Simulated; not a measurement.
# LaGaO3: how the settings move a single-point run

How sensitive is a single-point run of LaGaO3 to its settings? A reference run comes first, then one run with altered input.

Method: reference: DFT, HSE06, plane waves, PAW.

## 1. The structure to begin with

The structure is cubic, space group Pm-3m (No. 221). Conventional cell: a = 3.878 Å, b = 3.878 Å, c = 3.878 Å, α = 90.00°, β = 90.00°, γ = 90.00°. Around La (site symmetry m-3m) lie 12 O at 2.74 Å. Around Ga (site symmetry m-3m) lie 6 O at 1.94 Å. O (site symmetry 4/mmm) has 2 Ga at 1.94 Å and 4 La at 2.74 Å as nearest neighbours.

Coordinates:

```
CELL_PARAMETERS angstrom
3.87815 0.00000 0.00000
0.00000 3.87815 0.00000
0.00000 0.00000 3.87815
ATOMIC_POSITIONS crystal
La 0.50000 0.50000 0.50000
Ga 0.00000 0.00000 0.00000
O 0.00000 0.50000 0.00000
O 0.00000 0.00000 0.50000
O 0.50000 0.00000 0.00000
```

## 2. Baseline

The input, input.yaml:

```yaml
crystal:
  lattice:
    - [3.8781520801, 0.0, 0.0]
    - [0.0, 3.8781520801, 0.0]
    - [0.0, 0.0, 3.8781520801]
  atoms:
    - { symbol: La, position: [0.5, 0.5, 0.5] }
    - { symbol: Ga, position: [0.0, 0.0, 0.0] }
    - { symbol: O, position: [0.0, 0.5, 0.0] }
    - { symbol: O, position: [0.0, 0.0, 0.5] }
    - { symbol: O, position: [0.5, 0.0, 0.0] }
kpoints:
  mp_grid: { grid: [4, 4, 4] }
hamiltonian:
  xc: hse06
scf:
  occupations: { method: fixed }
  n_extra_bands: 5
output:
  forces: true
  stress: true
  eigenvalues: true
```

On the command line:

```
$ dft run input.yaml --threads 4 --pin off --max-ram 4608MiB --backend cpu --events-out ev --progress --plain --runs-dir out
```

Output, cut to the lines that bear on the results:

```text
Warning: output.stress: scf.convergence.dr2_threshold = 1e-7 eV (the SCF's general default) is looser than the 5e-10 eV advised for a printed stress (1e-10 eV for each atom of the cell: 5). What an SCF threshold leaves in a stress goes as its square root, and in the free energy as the [...]
Warning: output.stress: scf.exx.energy_threshold = 1e-6 eV is looser than the 5e-8 eV advised for a stress under a hybrid functional (1e-8 eV for each atom of the cell: 5). Every SCF of the exchange loop can meet its threshold on dr2 while the loop round them stops early: no threshold on [...]
Warning: RAYON_NUM_THREADS=4 ignored (pool sized by the plan → 4); use --threads N
scf.n_extra_bands = 5 over 21 filled bands (N_el = 42.0): the run solves 26 bands
[...]
Pseudopotentials: kind: paw
Pseudopotential: La, paw, valence charge 11, recommended cutoff 420 eV (normal), La.paw
Pseudopotential: Ga, paw, valence charge 13, recommended cutoff 420 eV (normal), Ga.paw
Pseudopotential: O, paw, valence charge 6, recommended cutoff 420 eV (normal), O.paw
Functional definition: HSE06
[...]
davidson cushion auto → on  (no smearing: the cushion is to keep the highest requested band from converging to the state above it; pin scf.eigensolver.cushion to override)
Crystal: 5 atoms, lattice volume = 58.328 Å³
Basis set: ecut = 420 eV, 1141 PW (Γ), exchange–correlation on 54×54×54 points (8 copies of the dense FFT grid, shifted against one another)
Bands: 26, of which v1, the nominal top of the filled ones, is band 21 counted from 1 (20 counted from 0)
Symmetry: 48 space group operations
Space group: Pm-3m (ITA 221), of the structure as read, at distance tolerance 3.9e-5 Å
k-points: 10 of 64
[...]
SCF iter   1: F=—  HF=-11740.930889 eV  |F-HF|=—  |Δ(HF+E_count)|=         —  Δρ=2.29e-3  dr2=1.83e-3  ethr=1.77e-3  ⟨swp⟩=5.0  Hψ=1221  notcnv=0
[...]
SCF 1 stopped early in 2 iterations: F = -11740.932671 eV  dr2 = 3.38e-4
[...]
Frozen-core exchange: fock
[...]
SCF 2 stopped early in 7 iterations: F = -11745.720090 eV  dr2 = 2.81e-5
hybrid outer 1: dexx = +3.532e-2 eV, tail = 1.86e-4 eV
[...]
Frozen-core exchange: fock
[...]
SCF iter   4: F=-11745.718274 eV  HF=-11745.718274 eV  |F-HF|=1.94e-9  |Δ(HF+E_count)|=   7.88e-8  Δρ=3.92e-6  dr2=6.29e-9  ethr=5.95e-10  ⟨swp⟩=3.8  Hψ=707  notcnv=0
[...]
hybrid outer 2: dexx = +3.132e-6 eV, tail = 4.74e-8 eV, Δε = 6.32e-3 eV (about 1.45e-4 eV left of the loop's levels)
the search or the solves at the SCF's close seem to have found levels that the self-consistency loop had missed (the run counts 7). By its estimate they hold under 1e-12 electrons; where the run keeps them, the occupations were computed again with them
hybrid SCF converged: 2 outer / 11 inner (+2 warm-up), last move |dexx| = 3.13e-6 eV, tail = 4.74e-8 eV
Stability not checked: this state was not tested for a lower state beside it, because the functional holds exact exchange (a hybrid, or Hartree-Fock), whose exchange loop this test does not read (fock_operator; see scf.lower_state_search)
Free energy (F): -11745.718273 eV
Frozen-core exchange: fock
[...]
E sigma→0 (E₀):  -11745.718273 eV
Fermi energy:    10.602459 eV
[...]
--- Forces (eV/Å), atoms counted from 1 ---
  atom   1  La     0.00000000    -0.00000000     0.00000000
  atom   2  Ga     0.00000000    -0.00000000     0.00000000
  atom   3  O      0.00000000    -0.00000000     0.00000000
  atom   4  O      0.00000000     0.00000000     0.00000000
  atom   5  O      0.00000000    -0.00000000     0.00000000
[...]
--- Stress (GPa, compression-positive) ---
       -1.088111       0.000000       0.000000
        0.000000      -1.088111       0.000000
        0.000000       0.000000      -1.088111
  P = ⅓ Tr σ = -1.0881 GPa (-10.881 kbar)
--- Band table (eV; the first three rows and the last of 10) ---
[... band rows left out ...]
[...]
```

Wall time 26 s (4 threads of Arm Neoverse N1, shared host); peak memory 1.1 GiB.

## 3. Variant: xc_grid 3

input.yaml: that of step 2 with these lines changed.

```diff
@@ -22 +22,3 @@
   eigenvalues: true
+basis:
+  xc_grid: 3
```

On the command line:

```
$ dft run input.yaml --threads 4 --pin off --max-ram 4608MiB --backend cpu --events-out ev --progress --plain --runs-dir out
```

Output, cut to the lines that bear on the results:

```text
Warning: output.stress: scf.convergence.dr2_threshold = 1e-7 eV (the SCF's general default) is looser than the 5e-10 eV advised for a printed stress (1e-10 eV for each atom of the cell: 5). What an SCF threshold leaves in a stress goes as its square root, and in the free energy as the [...]
Warning: output.stress: scf.exx.energy_threshold = 1e-6 eV is looser than the 5e-8 eV advised for a stress under a hybrid functional (1e-8 eV for each atom of the cell: 5). Every SCF of the exchange loop can meet its threshold on dr2 while the loop round them stops early: no threshold on [...]
Warning: RAYON_NUM_THREADS=4 ignored (pool sized by the plan → 4); use --threads N
scf.n_extra_bands = 5 over 21 filled bands (N_el = 42.0): the run solves 26 bands
[...]
Pseudopotentials: kind: paw
Pseudopotential: La, paw, valence charge 11, recommended cutoff 420 eV (normal), La.paw
Pseudopotential: Ga, paw, valence charge 13, recommended cutoff 420 eV (normal), Ga.paw
Pseudopotential: O, paw, valence charge 6, recommended cutoff 420 eV (normal), O.paw
Functional definition: HSE06
[...]
the search or the solves at the SCF's close seem to have found levels that the self-consistency loop had missed (the run counts 7). By its estimate they hold under 1e-12 electrons; where the run keeps them, the occupations were computed again with them
hybrid SCF converged: 2 outer / 11 inner (+2 warm-up), last move |dexx| = 3.14e-6 eV, tail = 4.76e-8 eV
Stability not checked: this state was not tested for a lower state beside it, because the functional holds exact exchange (a hybrid, or Hartree-Fock), whose exchange loop this test does not read (fock_operator; see scf.lower_state_search)
Free energy (F): -11745.718279 eV
Frozen-core exchange: fock
[...]
E sigma→0 (E₀):  -11745.718279 eV
Fermi energy:    10.602462 eV
[...]
--- Forces (eV/Å), atoms counted from 1 ---
  atom   1  La    -0.00000000     0.00000000     0.00000000
  atom   2  Ga    -0.00000000     0.00000000    -0.00000000
  atom   3  O      0.00000000    -0.00000000    -0.00000000
  atom   4  O      0.00000000     0.00000000    -0.00000000
  atom   5  O     -0.00000000    -0.00000000    -0.00000000
[...]
--- Stress (GPa, compression-positive) ---
       -1.088126       0.000000       0.000000
        0.000000      -1.088126       0.000000
        0.000000       0.000000      -1.088126
  P = ⅓ Tr σ = -1.0881 GPa (-10.881 kbar)
--- Band table (eV; the first three rows and the last of 10) ---
[... band rows left out ...]
[...]
```

Wall time 25 s (4 threads of Arm Neoverse N1, shared host); peak memory 1.1 GiB.

Changing the numerical grids hardly moves the energy: 0.0 meV/atom.

## 4. All runs together

| run | ending | energy change | pressure (GPa) | gap (eV) | force (eV/Å) | cycles | time |
| --- | --- | --- | --- | --- | --- | --- | --- |
| reference | converged | 0 | -1.1 | 4.73 | 0.00 | 13 | 26 s |
| 1: xc_grid 3 | converged | 0.0 meV/atom | -1.1 | 4.73 | 0.00 | 13 | 25 s |

Residual by cycle in the longest SCF loop of each run; runs are numbered as in the table. The quantity is the density residual dr2, in eV.

| cycle | reference | run 1 |
| --- | --- | --- |
| 1 | 0.148 | 0.148 |
| 2 | 0.0188 | 0.0188 |
| 3 | 0.00619 | 0.00619 |
| 4 | 7.4e-4 | 7.4e-4 |
| 5 | 2.4e-4 | 2.4e-4 |
| 6 | 7.1e-4 | 7.1e-4 |
| 7 | 2.8e-5 | 2.8e-5 |

What this shows: Changing the numerical grids hardly moves the energy: 0.0 meV/atom. The gap of the reference lacks spin-orbit coupling, though the cell holds La.
